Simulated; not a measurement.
Input file:

```yaml
crystal:
  lattice:
    - [0.0, 2.20520664, 2.20520664]
    - [2.20520664, 0.0, 2.20520664]
    - [2.20520664, 2.20520664, 0.0]
  atoms:
    - { symbol: Nb, position: [0.0, 0.0, 0.0] }
    - { symbol: H, position: [0.25, 0.25, 0.25] }
    - { symbol: H, position: [0.75, 0.75, 0.75] }
basis:
  ecutwfc: 420
kpoints:
  mp_grid: { grid: [16, 16, 16] }
hamiltonian:
  xc: pbe
scf:
  occupations: { method: gaussian, width: 0.1 }
output:
  forces: true
  stress: true
  eigenvalues: true
```

It can be run as
```bash
dft run input.yaml --threads 1 --pin off --backend cpu --events-out ev --progress --plain --runs-dir out  # memory cap (--max-ram) not shown
```

These are results of DFT PBE, scalar-relativistic, plane waves, PAW, not measurements.

Part of what the program printed, abridged (iterations and final results):

```
SCF iter   1: F=—  HF=-4584.622933 eV  |F-HF|=—  |Δ(HF+E_count)|=         —  Δρ=2.84e-3  dr2=1.36e-3  ethr=1.77e-3  ⟨swp⟩=5.0  Hψ=9574  notcnv=0
SCF iter   2: F=—  HF=-4584.623267 eV  |F-HF|=—  |Δ(HF+E_count)|=   3.34e-4  Δρ=1.48e-3  dr2=3.32e-4  ethr=9.05e-6  ⟨swp⟩=1.6  Hψ=3129  notcnv=0
SCF iter   3: F=—  HF=-4584.623438 eV  |F-HF|=—  |Δ(HF+E_count)|=   1.71e-4  Δρ=1.86e-4  dr2=2.72e-6  ethr=2.21e-6  ⟨swp⟩=2.6  Hψ=2615  notcnv=0
SCF iter   4: F=—  HF=-4584.623438 eV  |F-HF|=—  |Δ(HF+E_count)|=   8.96e-8  Δρ=3.87e-5  dr2=1.87e-7  ethr=1.81e-8  ⟨swp⟩=2.4  Hψ=2658  notcnv=0
SCF iter   5: F=-4584.623438 eV  HF=-4584.623438 eV  |F-HF|=6.57e-10  |Δ(HF+E_count)|=   7.50e-8  Δρ=6.16e-6  dr2=3.71e-9  ethr=1.25e-9  ⟨swp⟩=2.0  Hψ=2793  notcnv=0
SCF iter   6: F=-4584.623438 eV  HF=-4584.623438 eV  |F-HF|=2.73e-12  |Δ(HF+E_count)|=   1.45e-9  Δρ=7.01e-7  dr2=3.32e-11  ethr=2.47e-11  ⟨swp⟩=2.8  Hψ=5394  notcnv=0
SCF 1 converged in 6 iterations: F = -4584.623438 eV  dr2 = 3.32e-11
SCF converged after 6 iterations
Free energy (F): -4584.623438 eV
Harris-Foulkes:  -4584.623438 eV  (|F-HF|=2.73e-12)
Internal energy: -4584.619609 eV  (E = F + TS)
E sigma→0 (E₀):  -4584.621524 eV
Entropy (-TS):   -0.003829 eV (-1.276 meV/atom)
Fermi energy:    17.052417 eV
--- Per-component energies (eV) ---
  E_band       = -77.551761
  E_kinetic    = 429.333853
  E_local      = -747.592039  (includes V_loc(G=0)·N_el)
  E_nonlocal   = 122.663149
  E_hartree    = 233.699908
  E_xc         = -196.571937
  E_vxc        = -240.412689  (∫ρ·V_xc dr)
  E_paw        = -3074.650491  (= ΣΔE_a)
  E_vpaw       = -108.941490  (= ΣTr[D̂ρ^β])
  E_aug_tail   = -0.002310  (compensation charges beyond the density's cutoff)
  E_ewald      = -1351.499743
  E_smearing   = -0.003829  (= −TS)
--- Forces (eV/Å), atoms counted from 1 ---
  atom   1  Nb     0.00000000     0.00000000     0.00000000
  atom   2  H      0.00000000     0.00000000     0.00000000
  atom   3  H      0.00000000     0.00000000     0.00000000
--- Stress (GPa, compression-positive) ---
       21.885912       0.000000       0.000000
        0.000000      21.885912       0.000000
        0.000000       0.000000      21.885912
  P = ⅓ Tr σ = 21.8859 GPa (218.859 kbar)
--- Band table (eV; the first three rows and the last of 145) ---
  k-point 0: bands = ["-38.2643", "-13.9488", "-13.9488", "-13.9488", "5.7895", "15.5136", "15.5136", "15.5136", "15.6351", "18.4837", "18.4837", "29.8306"]
  k-point 1: bands = ["-38.2593", "-13.9885", "-13.9534", "-13.9534", "5.9108", "14.2377", "15.5759", "15.5759", "17.0607", "18.4266", "18.4266", "28.6503"]
  k-point 2: bands = ["-38.2450", "-14.1001", "-13.9665", "-13.9665", "6.2562", "13.0947", "15.7382", "15.7382", "18.3022", "18.3022", "18.6356", "27.3278"]
  k-point 144: bands = ["-38.0861", "-14.5908", "-14.5908", "-14.2797", "10.2048", "10.2048", "13.4781", "17.4183", "20.3753", "22.5803", "22.5803", "24.4535"]
```

The run converged.

The PBE single point behind this (3 atoms in its input) took 2.2 s on one thread (processor not recorded). The program was a development build.
